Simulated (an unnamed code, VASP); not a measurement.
# Sn24HO48 (start site: H_i (bond centre, by O)): VASP beside the unnamed code, part 2 of 2

Wanted: the spread between two codes on one cell, functional and k mesh. The cell is taken from a series of runs on this material, whose earlier steps may have relaxed, scaled, displaced or heated it; both programs get it as it stands.

VASP 6.6.1 and the unnamed code.

So far. Step 2 (VASP: single point, PBEsol, pair 1): The run ends at a pressure of 0.60 GPa, with forces up to 0.83 eV/Å.

**5. VASP: single point, PBEsol, pair 2**

Level of this step: PBEsol; plane waves and PAW (Sn_d, O, H) (VASP).

With cell and atoms fixed, the geometry can't cause a difference; cores, projectors, grids and the points listed under the comparison can.

INCAR reads:

```
SYSTEM = Sn24HO48
PREC = Accurate
ENCUT = 520
EDIFF = 1E-06
NELM = 120
ISMEAR = -1
SIGMA = 0.01
LREAL = Auto
ALGO = Normal
GGA = PS
NELECT = 626
NBANDS = 368
LORBIT = 11
LWAVE = .FALSE.
LCHARG = .FALSE.
ISIF = 2
ISYM = 0
LASPH = .TRUE.
GGA_COMPAT = .FALSE.
EFERMI = MIDGAP
NCORE = 2
```

POSCAR reads:

```
Sn24HO48
1.0
    9.5155030731      0.0000000000      0.0000000000
    0.0000000000      9.5155030731      0.0000000000
    0.0000000000      0.0000000000      9.6020443945
Sn O H
24 48 1
Direct
    0.2483149640      0.2506369926      0.1667044404
    0.0006578599      0.9976919463      0.0003182971
    0.2479661002      0.2494409072      0.5003385837
    0.9959485027      0.0039487976      0.3319211926
    0.2482988896      0.2506320633      0.8340097460
    0.9959525044      0.0039451118      0.6687118827
    0.2481983884      0.7492094385      0.1673467268
    0.9973401073      0.5000473956      0.0002937493
    0.2330930679      0.7573720836      0.5002895393
    0.9977146925      0.4975801144      0.3331288625
    0.2482302704      0.7492226207      0.8332821887
    0.9976969402      0.4975880071      0.6674624879
    0.7489583149      0.2474551076      0.1658465809
    0.4972675486      0.9993725453      0.0003276970
    0.7471834830      0.2491420006      0.5002748777
    0.4968551508      0.9991547880      0.3333977001
    0.7489812833      0.2474666150      0.8347195875
    0.4968264457      0.9991870726      0.6672498836
    0.7480297411      0.7500106107      0.1666791074
    0.4968736472      0.5016698220      0.0003007619
    0.7551883564      0.7511716743      0.5003023429
    0.5050879522      0.4936055143      0.3276996898
    0.7480209550      0.7500302937      0.8338746327
    0.5050190902      0.4935053364      0.6729062677
    0.0945441391      0.4016345189      0.1667519235
    0.4015740204      0.0987427664      0.1673830126
    0.1524569936      0.1512065311      0.0001040790
    0.3444198736      0.3493971466      0.0005977678
    0.0938291229      0.4003563639      0.5003161707
    0.4024603781      0.0984892975      0.5003283482
    0.1520930745      0.1526351192      0.3331593379
    0.3439522525      0.3526868337      0.3359175262
    0.0945609265      0.4016621562      0.8338619227
    0.4015374126      0.0987468147      0.8333167787
    0.1521016948      0.1526257914      0.6670179964
    0.3440009766      0.3525094071      0.6653988194
    0.0945029858      0.9011610875      0.1686459021
    0.4035124366      0.5981152586      0.1689466209
    0.1524052153      0.6508252066      0.0000350183
    0.3442898652      0.8472136414      0.0006088579
    0.0868833087      0.9064216566      0.5003372283
    0.4158712450      0.6198549042      0.5002424330
    0.1528067706      0.6490006098      0.3347221434
    0.3410458598      0.8484810676      0.3362130605
    0.0945324692      0.9012042761      0.8320045502
    0.4034789153      0.5980796096      0.8316691208
    0.1527987013      0.6489923003      0.6653609779
    0.3411100532      0.8484452227      0.6649658470
    0.5960554353      0.3988155432      0.1625974505
    0.9023847427      0.0980311526      0.1650319963
    0.6522549399      0.1489569635      0.0000336383
    0.8453940147      0.3469403389      0.0005328705
    0.5919653993      0.4016150835      0.5002683933
    0.9005527082      0.0998397633      0.5003206322
    0.6512235719      0.1503534223      0.3335890580
    0.8419361789      0.3482792562      0.3336450150
    0.5960449661      0.3987900286      0.8379694600
    0.9023930012      0.0980452521      0.8355892923
    0.6511545791      0.1504188103      0.6664385860
    0.8419939046      0.3482140888      0.6674294004
    0.5926656992      0.9000910233      0.1675153368
    0.9016958274      0.5980823042      0.1676313308
    0.6515957763      0.6514599914      0.9999880085
    0.8448870062      0.8479867542      0.0005529739
    0.5872285372      0.8906913238      0.5003302577
    0.9046509195      0.5982147201      0.5002774127
    0.6528823943      0.6503516636      0.3349740473
    0.8440506113      0.8503302384      0.3329429448
    0.5926641855      0.9001290675      0.8330944007
    0.9016500613      0.5980652698      0.8329303023
    0.6528121920      0.6503999879      0.6649300451
    0.8440619660      0.8503083480      0.6681755348
    0.4809856440      0.7003641314      0.5005696203
```

KPOINTS reads:

```
Points of the shifted mesh
1
Reciprocal
 0.2500000000  0.2500000000  0.2500000000 1
```

PAW data sets: Sn_d, O and H (PBE family, release 64).

The run is started by

```
> mpirun -np 8 vasp_std
```

Numbers of over 12 decimals in the logs are rounded to 6 here.

The log of the run:

```text
[banner, memory and clock lines left out]
running    8 mpi-ranks, on    1 nodes
[...]
[... a notice as in an earlier step ...]

 LDA part: xc-table for (Slater+PW92), standard interpolation
 POSCAR, INCAR and KPOINTS ok, starting setup
[...]
entering main loop
       N       E                     dE             d eps       ncg     rms          rms(c)
DAV:   1     0.140165599523E+05    0.14017E+05   -0.23296E+05   736   0.271E+03
DAV:   2     0.301732790103E+04   -0.10999E+05   -0.10537E+05   736   0.855E+02
DAV:   3    -0.110461816007E+03   -0.31278E+04   -0.29651E+04   776   0.347E+02
DAV:   4    -0.516475286154E+03   -0.40601E+03   -0.39670E+03   864   0.133E+02
DAV:   5    -0.536724303405E+03   -0.20249E+02   -0.19951E+02   872   0.291E+01BRMIX: very serious problems
 the old and the new charge density differ
 old charge density:   625.00000 new  626.00000
    0.510E+01
DAV:   6    -0.470020741787E+03    0.66704E+02   -0.24327E+02  1144   0.692E+01    0.191E+01
DAV:   7    -0.471570536123E+03   -0.15498E+01   -0.29956E+01   800   0.949E+00    0.115E+01
DAV:   8    -0.471214511991E+03    0.35602E+00   -0.47355E+00  1032   0.704E+00    0.313E+00
DAV:   9    -0.470943231288E+03    0.27128E+00   -0.15503E+00  1048   0.539E+00    0.544E-01
[...]
DAV:  15    -0.470954842305E+03    0.35684E-06   -0.24341E-05   984   0.219E-02    0.100E-02
DAV:  16    -0.470954840774E+03    0.15310E-05   -0.10564E-05   872   0.110E-02    0.446E-03
DAV:  17    -0.470954840942E+03   -0.16780E-06   -0.21370E-06   496   0.461E-03
   1 F= -.47095484E+03 E0= -.47095484E+03  d E =0.000000E+00
```

From OUTCAR (step 5):

```text
  FREE ENERGIE OF THE ION-ELECTRON SYSTEM (eV)
  ---------------------------------------------------
  free  energy   TOTEN  =      -470.9548409421 eV

  energy  without entropy=     -470.9548409421  energy(sigma->0) =     -470.95484094
```

The run ends at a pressure of 8.51 GPa, with forces up to 0.84 eV/Å.

**6. The unnamed code: single point, PBEsol, pair 2**

The same cell, functional, mesh and smearing now go to the unnamed code.

The cell is taken from a series of runs on this material, whose earlier steps may have relaxed, scaled, displaced or heated it; both programs get it as it stands.

input.yaml reads:

```yaml
crystal:
  checkpoint: "../qm1.relax.run"
  host: checkpoint
total_charge: -1
basis:
  ecutwfc: 420
  xc_grid: 2
hamiltonian:
  xc: pbesol
  pseudopotentials: { kind: paw, paw: { folder: soft_1 }, xc_functional: pbe }
kpoints:
  mp_grid: { grid: [1, 1, 1], shift: [0.25, 0.25, 0.25] }
scf:
  occupations: { method: fermi_dirac, width: 0.01 }
  max_iter: 60
output:
  forces: true
  eigenvalues: true
  charged_corrections:
    epsilon: [4.6, 4.6, 4.91]
    static_epsilon: [13.48, 13.48, 10.42]
    defect_position: [0.326493, 0.673507, 0.5]
checkpoint:
  write: "../qm1.pbesol.run"
  compress: false
  write_wavefunctions: false
  write_every: 100000
```

The run is started by

```
> dft run input.yaml --threads 8 --pin off --max-ram 15073MiB --backend cpu --events-out ev --progress --plain --runs-dir out
```

The log of the run:

```text
[...]
Crystal: 73 atoms, lattice volume = 869.415 Å³
Basis set: ecut = 420 eV, 16953 PW (Γ), exchange–correlation on 128×128×144 points (8 copies of the dense FFT grid, shifted against one another)
Bands: 386, of which v1, the nominal top of the filled ones, is band 313 counted from 1 (312 counted from 0)
Symmetry: 1 space group operations
[...]
k-points: 1
[...]
atom  71  O      0.00147175     0.03018826    -0.01844066
  atom  72  O     -0.01589152    -0.00863902     0.00468591
  atom  73  H      0.46060610     0.54176256     0.00201671
  max |Σ_I F_I| component: 9.89e-6 eV/Å
--- Charged-cell corrections in eV (Makov–Payne, q = -1.000 e, ε = [4.600, 4.600, 4.910] of the electrons, [13.480, 13.480, 10.420] with the ions) ---
[...]
--- Band table (eV) ---
  k-point 0: bands = [... 309 lower, 8.7855, 8.8034, 9.1024, 11.3928, 12.8519, 12.9119, 13.0831, 13.6274, ... 46 higher]
[key lines of the parts left out:]
SCF converged after 8 iterations
Free energy (F): -169722.751294 eV
Fermi energy:    12.122337 eV
```

Run time: 25 s. Hardware: 8 threads of Arm Neoverse N1, shared host; peak memory 1.9 GiB.

**7. Side by side**

Both answers:

| quantity | unnamed code | VASP | difference |
| --- | --- | --- | --- |
| gap on the k mesh (eV) | 1.459 | 1.459 | 0.000 |

Forces on 8 of the 73 atoms, those with the largest forces and the largest differences (eV/Å; atoms numbered as in POSCAR):

| atom | unnamed code x, y, z | VASP x, y, z |
| --- | --- | --- |
| Sn22 | -0.012, 0.001, 0.035 | -0.031, 0.012, 0.051 |
| Sn24 | -0.012, 0.002, -0.036 | -0.026, 0.010, -0.053 |
| O41 | -0.049, 0.047, -0.001 | -0.050, 0.049, 0.001 |
| O42 | -0.362, -0.485, -0.001 | -0.418, -0.556, -0.001 |
| O54 | 0.032, -0.033, 0.000 | 0.025, -0.023, -0.001 |
| O57 | -0.010, 0.008, 0.025 | 0.011, -0.015, 0.039 |
| O65 | -0.069, -0.061, -0.001 | -0.066, -0.080, -0.001 |
| H73 | 0.461, 0.542, 0.002 | 0.542, 0.644, 0.002 |

The forces differ by 15 meV/Å r.m.s., which is 19.8 % of the r.m.s. force of 0.075 eV/Å (both taken over all components). A gap on the mesh is an upper bound, since the band edges may lie between its points. The cell carries a charge of -1 e against a uniform background, so its pressure also hangs on how the neutralising background is counted, and in a defect's cell a gap may be the spacing between its levels.

**8. The unnamed code: single point, PBEsol, pair 3**

A single point takes one fixed geometry, so differences don't come from the geometry; what else differs is listed under the comparison.

The cell is taken from a series of runs on this material, whose earlier steps may have relaxed, scaled, displaced or heated it; both programs get it as it stands.

input.yaml, the sections that differ from step 6:

```yaml
crystal:
  checkpoint: "../q0_M1.relax.run"
  host: checkpoint
magnetization:
  spin_polarized: true
  initial_magnetization: 1
  spin_locking: { lock_magnetization: hard }
checkpoint:
  write: "../q0_M1.pbesol.run"
  compress: false
  write_wavefunctions: false
  write_every: 100000
# basis, hamiltonian, kpoints, scf, output: as in step 6
# total_charge: removed
```

The log of the run:

```text
[...]
Crystal: 73 atoms, lattice volume = 869.415 Å³
Basis set: ecut = 420 eV, 16953 PW (Γ), exchange–correlation on 128×128×144 points (8 copies of the dense FFT grid, shifted against one another)
Bands: 386, of which v1, the nominal top of the filled ones, is band 313 counted from 1 (312 counted from 0)
Symmetry: 1 space group operations
[...]
k-points: 1
[...]
Starting moments: Σ|m| = 1 μB on 73 of 73 sites
[...]
atom  56  Sn    -0.00858591     0.00836791     0.00096003
  atom  57  O     -0.02010182     0.01822915    -0.00501177
[...]
atom  70  O      0.02019131    -0.02129187     0.00226071
  atom  71  O      0.01823534     0.04212254     0.00908937
  atom  72  O     -0.01446378    -0.02135302     0.00227051
  atom  73  H     -0.55023064    -0.46897602     0.00363407
  max |Σ_I F_I| component: 7.56e-6 eV/Å
--- Band table (eV) ---
  k-point 0 ↑: bands = [... 309 lower, 8.7711, 8.7865, 9.0885, 11.3742, 12.8356, 12.8935, 13.0682, 13.5969, ... 69 higher]
  k-point 0 ↓: bands = [... 309 lower, 8.7868, 8.8019, 9.1031, 11.4039, 12.8597, 12.9165, 13.0916, 13.6257, ... 69 higher]
```

Elapsed: 58 s, on 8 threads of Arm Neoverse N1, shared host; peak memory 3.3 GiB.

**9. VASP: single point, PBEsol, pair 3**

The same cell, functional, mesh and smearing now go to VASP, with its own data sets.

INCAR reads:

```
SYSTEM = Sn24HO48
PREC = Accurate
ENCUT = 520
EDIFF = 1E-06
NELM = 200
ISMEAR = -1
SIGMA = 0.01
LREAL = Auto
ALGO = Normal
GGA = PS
NBANDS = 368
ISPIN = 2
MAGMOM = 0.01 0.01 0.01 0.01 0.01 0.01 0.01 0.01 0.01 0.01 0.01 0.01 0.01 0.01 0.01 0.01 0.01 0.01 0.01 0.01 0.01 0.01 0.01 0.01 0.01 0.01 0.01 0.01 0.01 0.01 0.01 0.01 0.01 0.01 0.01 0.01 0.01 0.01 0.01 0.01 0.01 0 0.01 0.01 0.01 0.01 0.01 0.01 0.01 0.01 0.01 0.01 0.01 0.01 0.01 0.01 0.01 0.01 0.01 0.01 0.01 0.01 0.01 0.01 0.01 0.01 0.01 0.01 0.01 0.01 0.01 0.01 0
LORBIT = 11
LWAVE = .FALSE.
LCHARG = .FALSE.
ISIF = 2
ISYM = 0
NUPDOWN = 1
LASPH = .TRUE.
GGA_COMPAT = .FALSE.
NCORE = 2
```

POSCAR reads:

```
Sn24HO48
1.0
    9.5155030731      0.0000000000      0.0000000000
    0.0000000000      9.5155030731      0.0000000000
    0.0000000000      0.0000000000      9.6020443945
Sn O H
24 48 1
Direct
    0.2502975498      0.2518916527      0.1669248018
    0.0025680059      0.9993038020      0.0004988729
    0.2492103974      0.2447283234      0.5005095904
    0.9964350170      0.0038657289      0.3321332018
    0.2503159103      0.2518968998      0.8341055378
    0.9964264534      0.0038819362      0.6688716444
    0.2510938745      0.7516374727      0.1675647673
    0.0009246448      0.5026147184      0.0004820754
    0.2428716111      0.7667772070      0.5005344647
    0.0010925575      0.5030320508      0.3335620819
    0.2510939471      0.7516612724      0.8334633558
    0.0011341126      0.5030179568      0.6674074482
    0.7528273834      0.2508833724      0.1660826129
    0.5002733833      0.0024874194      0.0004971446
    0.7511768476      0.2526690505      0.5005061359
    0.5026734588      0.0021877769      0.3333536324
    0.7528208651      0.2509070013      0.8349110606
    0.5026828674      0.0021757335      0.6676445509
    0.7496922046      0.7516003508      0.1668029287
    0.4987608507      0.5029319049      0.0004844083
    0.7508468845      0.7518721806      0.5004786933
    0.5067711280      0.4949321958      0.3279096420
    0.7496896440      0.7515838016      0.8341220848
    0.5066594407      0.4949344327      0.6730536779
    0.0999257295      0.4072244384      0.1677519452
    0.4024303599      0.0981933874      0.1678480461
    0.1525796779      0.1551248543      0.0003906003
    0.3486030121      0.3483308794      0.0006509795
    0.1093284251      0.4126210630      0.5004812389
    0.4022905590      0.0952724776      0.5005172121
    0.1504377683      0.1558975922      0.3328440821
    0.3496856901      0.3472385638      0.3357454895
    0.0999700232      0.4072485389      0.8332688541
    0.4024228363      0.0981657591      0.8331832072
    0.1504144882      0.1559184549      0.6679337160
    0.3497036081      0.3471883896      0.6655731520
    0.0989049014      0.9053515398      0.1688062787
    0.4025554574      0.5963269057      0.1691871014
    0.1535014187      0.6555197349      0.0003800704
    0.3492455077      0.8472834913      0.0006492568
    0.0937157756      0.9129215025      0.5004963170
    0.3810136757      0.5839181414      0.5004667422
    0.1522681009      0.6586802704      0.3361133790
    0.3509435507      0.8470184512      0.3353813449
    0.0989165961      0.9053666017      0.8321897308
    0.4025221955      0.5963170910      0.8318054669
    0.1522711542      0.6587052730      0.6646748345
    0.3509396656      0.8470216402      0.6658929069
    0.6012063537      0.4038432461      0.1629548176
    0.9024999075      0.0974910198      0.1653426824
    0.6535950995      0.1545338283      0.0003845885
    0.8509948589      0.3476671611      0.0006182602
    0.5983421664      0.4081391515      0.5005049776
    0.9007360667      0.0993031757      0.5004901117
    0.6522771770      0.1580006049      0.3335586369
    0.8495053998      0.3487816694      0.3342549380
    0.6011792485      0.4038525986      0.8379833327
    0.9025013211      0.0975081622      0.8356568619
    0.6522455162      0.1580292733      0.6671966892
    0.8495610341      0.3487456283      0.6669953668
    0.5983548674      0.9052731356      0.1670099520
    0.9018499621      0.5983809615      0.1675203362
    0.6512185033      0.6554269564      0.0003408736
    0.8487817417      0.8474313369      0.0005887734
    0.5996528043      0.9059776397      0.5004786750
    0.9021590505      0.5974337229      0.5004803016
    0.6480321153      0.6557765254      0.3355628211
    0.8473758268      0.8476162033      0.3337085671
    0.5983762362      0.9052781394      0.8339779566
    0.9018636144      0.5983619803      0.8334220212
    0.6479339373      0.6558040694      0.6650417602
    0.8473685238      0.8476283057      0.6674819166
    0.3004060338      0.5189916983      0.5000065621
```

KPOINTS is that of step 5.

The run is started by

```
> mpirun -np 8 vasp_std
```

The log of the run:

```text
[... set-up lines as in an earlier step ...]
 entering main loop
       N       E                     dE             d eps       ncg     rms          rms(c)
DAV:   1     0.139237500244E+05    0.13924E+05   -0.23268E+05  1472   0.270E+03
DAV:   2     0.298589305707E+04   -0.10938E+05   -0.10483E+05  1472   0.852E+02
DAV:   3    -0.114753519569E+03   -0.31006E+04   -0.29397E+04  1536   0.347E+02
DAV:   4    -0.522593276662E+03   -0.40784E+03   -0.39765E+03  1712   0.133E+02
[...]
DAV:  15    -0.478972336458E+03   -0.31804E-05   -0.30986E-05  1824   0.176E-02    0.864E-03
DAV:  16    -0.478972337518E+03   -0.10602E-05   -0.65852E-06  1400   0.108E-02    0.472E-03
DAV:  17    -0.478972337129E+03    0.38945E-06   -0.31239E-06  1168   0.646E-03
   1 F= -.47897234E+03 E0= -.47897234E+03  d E =-.567209E-11  mag=     1.0000
```

Parts of OUTCAR (step 9):

```text
  FREE ENERGIE OF THE ION-ELECTRON SYSTEM (eV)
  ---------------------------------------------------
  free  energy   TOTEN  =      -478.9723371289 eV

  energy  without entropy=     -478.9723371289  energy(sigma->0) =     -478.97233713

 magnetization (x)
# of ion       s       p       d       tot
------------------------------------------
    1        0.019   0.001   0.000   0.020
    2        0.014   0.002   0.000   0.017
    3        0.019   0.001   0.000   0.021
    4        0.014   0.002   0.000   0.017
    5        0.019   0.001   0.000   0.020
    6        0.015   0.002   0.000   0.017
    7        0.019   0.001   0.000   0.021
    8        0.015   0.002   0.000   0.018
    9        0.019   0.001   0.001   0.021
   10        0.016   0.002   0.000   0.018
   11        0.019   0.001   0.000   0.021
   12        0.016   0.002   0.000   0.018
   13        0.017   0.001   0.000   0.018
[...]
--------------------------------------------------
tot          0.611   0.261   0.007   0.878
```

The run ends at a pressure of 4.56 GPa, with forces up to 0.85 eV/Å.

**10. Differences**

What differs besides the data sets and the points named for the pairs above, as far as they apply: VASP starts from the moments at which the unnamed code ended. Total energies have different zeros and are not compared.

Both answers:

| quantity | unnamed code | VASP | difference |
| --- | --- | --- | --- |
| total moment, fixed by the input (μB) | 1.00 | 1.00 | 0.00 |

Forces on 8 of the 73 atoms, those with the largest forces and the largest differences (eV/Å; atoms numbered as in POSCAR):

| atom | unnamed code x, y, z | VASP x, y, z |
| --- | --- | --- |
| Sn22 | 0.002, 0.008, 0.038 | -0.001, 0.028, 0.054 |
| Sn24 | 0.001, 0.007, -0.043 | -0.002, 0.023, -0.055 |
| O29 | 0.059, 0.071, 0.000 | 0.079, 0.067, 0.002 |
| O41 | -0.045, 0.046, 0.001 | -0.045, 0.046, 0.002 |
| O42 | 0.485, 0.371, -0.002 | 0.554, 0.425, -0.002 |
| O54 | 0.036, -0.036, 0.001 | 0.026, -0.027, 0.001 |
| O57 | -0.009, 0.011, 0.028 | 0.014, -0.012, 0.042 |
| H73 | -0.550, -0.469, 0.004 | -0.653, -0.549, 0.003 |

The forces differ by 15 meV/Å r.m.s., which is 19.7 % of the r.m.s. force of 0.076 eV/Å (both taken over all components).

**11. Summary of results**

| Quantity | Value |
| --- | --- |
| r.m.s. force difference (single point, PBEsol, pair 1) | 15 meV/Å |
| r.m.s. force difference (single point, PBEsol, pair 2) | 15 meV/Å |
| r.m.s. force difference (single point, PBEsol, pair 3) | 15 meV/Å |

**Reading.** The r.m.s. force difference is 15 meV/Å (single point, PBEsol, pair 1), beyond the 12 meV/Å picked in this series as the mark of a large difference. What causes the difference of the single point, PBEsol, pair 1 pair stays open here. What causes the difference of the single point, PBEsol, pair 2 pair stays open here. What causes the difference of the single point, PBEsol, pair 3 pair stays open here. Such differences can come from data sets, numerical settings and the points named under the comparisons, not from the functional's error against experiment.

[Lines on the potential files, build, host, timing and source positions are cut from VASP's logs without a mark.]

[Logs are printed without paths, hosts, clocks, repeated set-up lines and the standing remarks that a program may print on its own settings, such as how far it seeks lower states.]

[Hosts, paths, dates, database ids (printed as entryN), source tags and the programs' standing remarks are cut or masked in the printed files.]

[VASP runs that did not converge can be left out without a line of their own.]
